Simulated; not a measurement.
## Notes on Ba$_{2}$CaMoO$_{6}$

```
Ba Ca Mo O
1.0
     0.00000    4.18071    4.18071
     4.18071    0.00000    4.18071
     4.18071    4.18071    0.00000
Ba Ca Mo O
2 1 1 6
Direct
  0.25000 0.25000 0.25000
  0.75000 0.75000 0.75000
  0.00000 0.00000 0.00000
  0.50000 0.50000 0.50000
  0.72814 0.27186 0.27186
  0.27186 0.72814 0.27186
  0.27186 0.72814 0.72814
  0.72814 0.27186 0.72814
  0.27186 0.27186 0.72814
  0.72814 0.72814 0.27186
```

Level: PBE, no spin polarisation; 420 eV; 5×5×5 Γ-centred mesh; fermi-dirac occupations (width 0.1 eV); the program, fixed geometry.

(1) Is the cell too large or too small?

(2) Describe some of the short contacts.

(3) Metal or insulator? Give the gap.

(4) Which atom feels the largest force, and which way?

Origin: a database entry at a rescaled volume.

Answers

(1) The pressure is 5.0 GPa (compression positive), so with the atoms held at these fractions the cell would first expand.

(2) Mo–O at 1.91 Å: least valence density 1.07 e/Å³ and ELF 0.28 there. Ca–O at 2.27 Å: least valence density 0.32 e/Å³ and ELF 0.09 there, a closed-shell (ionic or weak) contact. Ba–O at 2.96 Å: least valence density 0.13 e/Å³ and ELF 0.07 there, a closed-shell (ionic or weak) contact. Both are smooth PAW fields, read partly inside the augmentation spheres.

(3) The gap is 2.24 eV, indirect (the least direct gap found is 2.29 eV).

(4) The largest is on O10 (and as large on other atoms): 0.60 eV/Å, components (0.00, 0.00, 0.60). It makes 180° with the line to a nearest neighbour, Mo4 at 1.91 Å, pointing away from it.

Timing: the run behind this (10 atoms in its input) took 74 s (wall time) on one thread (processor not recorded). The program was a development build.
